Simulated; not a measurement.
## Coordination and O-17 quadrupole coupling in Lu₂Pb₂O₇

Cell: a Materials Project structure (computed, not necessarily an observed phase).

```yaml
crystal:
  lattice:
    - [0.00000, 5.32335, 5.32335]
    - [5.32335, 0.00000, 5.32335]
    - [5.32335, 5.32335, 0.00000]
  atoms:
    - { symbol: Lu, position: [0.62500, 0.62500, 0.12500] }
    - { symbol: Lu, position: [0.62500, 0.62500, 0.62500] }
    - { symbol: Lu, position: [0.62500, 0.12500, 0.62500] }
    - { symbol: Lu, position: [0.12500, 0.62500, 0.62500] }
    - { symbol: Pb, position: [0.12500, 0.12500, 0.12500] }
    - { symbol: Pb, position: [0.62500, 0.12500, 0.12500] }
    - { symbol: Pb, position: [0.12500, 0.12500, 0.62500] }
    - { symbol: Pb, position: [0.12500, 0.62500, 0.12500] }
    - { symbol: O, position: [0.02114, 0.47886, 0.47886] }
    - { symbol: O, position: [0.77114, 0.77114, 0.22886] }
    - { symbol: O, position: [0.77114, 0.22886, 0.22886] }
    - { symbol: O, position: [0.47886, 0.02114, 0.47886] }
    - { symbol: O, position: [0.75000, 0.75000, 0.75000] }
    - { symbol: O, position: [0.02114, 0.47886, 0.02114] }
    - { symbol: O, position: [0.02114, 0.02114, 0.47886] }
    - { symbol: O, position: [0.22886, 0.77114, 0.22886] }
    - { symbol: O, position: [0.22886, 0.22886, 0.77114] }
    - { symbol: O, position: [0.77114, 0.22886, 0.77114] }
    - { symbol: O, position: [0.50000, 0.50000, 0.50000] }
    - { symbol: O, position: [0.47886, 0.02114, 0.02114] }
    - { symbol: O, position: [0.47886, 0.47886, 0.02114] }
    - { symbol: O, position: [0.22886, 0.77114, 0.77114] }
```

Atoms are numbered from 1 in the order listed; like atoms form one site, named after its first atom.

The numbers come from a DFT calculation (PBE, plane waves and PAW, scalar-relativistic, 420 eV cutoff, Γ-centred 4×4×4 k-points, Fermi–Dirac smearing 0.02 eV).

Q(O-17) = -25.58 mb.

Problem. Rank these O sites by |C_Q|, smallest first.
A. O9: 2 Pb at 2.18 Å, 2 Lu at 2.44 Å
B. O13: 4 Lu at 2.31 Å

Solution. B (0 MHz, η = –), A (4.34 MHz, η = 0.06).

O13 sits on a cubic site, where every gradient vanishes.

Without spin–orbit coupling the gradients at and beside Lu and Pb can be off by some per cent, at some sites by more.

Time and hardware: the run behind this (22 atoms in its input) needed 54 s of wall time on one thread of Arm Neoverse V1. Launch command: `dft run input.yaml --threads 1 --pin off --max-ram 2560MiB --backend cpu --events-out ev --progress --plain --runs-dir out`. The host was shared with other jobs. The program was a development build.
